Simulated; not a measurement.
Na2S: the effect of functional

Na2S:

```
CELL_PARAMETERS angstrom
0.00000 3.27350 3.27350
3.27350 0.00000 3.27350
3.27350 3.27350 0.00000
ATOMIC_POSITIONS crystal
S 0.00000 0.00000 0.00000
Na 0.75000 0.75000 0.75000
Na 0.25000 0.25000 0.25000
```

Alike in all runs:

```yaml
Program: an electronic-structure code
Task: band structure
Potentials_or_basis: all-electron LAPW, scalar-relativistic
Basis_error_allowed: 0.002 eV/atom
k_mesh: 7 × 7 × 7
Occupations: fermi-dirac, width 0.05 eV
Spin: no spin polarisation
```

```tsv
functional	cutoff	gap on the mesh (eV)	pressure (GPa)
PBEsol	143 eV (chosen from the basis error)	2.36	-0.6
LDA	144 eV (chosen from the basis error)	?	?
r2SCAN	144 eV (chosen from the basis error)	3.03	-0.5
```

Q: What does the run with functional LDA give?

A: gap on the mesh 2.24 eV; pressure -2.1 GPa.

Time and hardware: 3 timed runs behind this (inputs of 3 atoms) needed 3.2 to 4.3 s of wall time each, on 2 threads of Arm Neoverse V2. The hosts were shared, so the times are rough. The program was a development build.
